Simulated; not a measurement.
Suppose Sr2HfO4 takes space group P6/mmm (No. 191), with Sr on 2e; Hf on 1b; O on 3g and 1a.

All numbers below come from an electronic-structure code, DFT PBE, scalar-relativistic, plane waves, PAW. Cutoff 420 eV, Γ-centred mesh, Gaussian smearing, no spin polarisation.

Energies over the elements count from the elements' standard structures at the same level (O₂ as a molecule), with no fitted energy shifts.

Task: Give the relaxed lattice parameters and positions.

Result:

Space group P6/mmm (No. 191). a = 4.313 Å, b = 4.313 Å, c = 11.579 Å, α = 90.00°, β = 90.00°, γ = 120.00°
```
atom  site  symmetry       x       y       z
  Sr    2e       6mm  0.0000  0.0000  0.1813
  Hf    1b     6/mmm  0.0000  0.0000  0.5000
   O    3g       mmm  0.5000  0.0000  0.5000
   O    1a     6/mmm  0.0000  0.0000  0.0000
```

Around Sr lie 1 O at 2.10 Å and 1 Hf at 3.69 Å; around Hf lie 6 O at 2.16 Å and 2 Sr at 3.69 Å; O on a site of symmetry mmm has 2 Hf at 2.16 Å and 4 O at 2.16 Å; around O on a site of symmetry 6/mmm lie 2 Sr at 2.10 Å. Another local minimum with the same sites may exist.

Task: Where does its energy lie, and is it a metal?

Result: The energy over the elements is −1.09 eV/atom and the gap on the 12×12×4 mesh of the 7-atom cell is 0 eV (a metal).

The last run used Gaussian smearing of 0.10 eV. These runs have no spin–orbit coupling, which can matter for Hf. A structure relaxed within its symmetry needn't be a true minimum. Another cell of Sr2HfO4 relaxed alike, in I4/mmm (a Materials Project cell), lies 2.04 eV/atom lower, so this cell isn't the stable form at this level.

Wall time of the runs with 7 atoms in the input, where recorded: PBE single point, 6.3 s; PBE cell relaxation (3 runs), 78 s to 3.9 min each. They ran on one thread of Arm Neoverse V1. Launch command: `dft run input.yaml --threads 1 --pin off --max-ram 2560MiB --backend cpu --events-out ev --progress --plain --runs-dir out`. Each time covers all that its run computed. The hosts were shared, so the times are rough. The program was a development build.
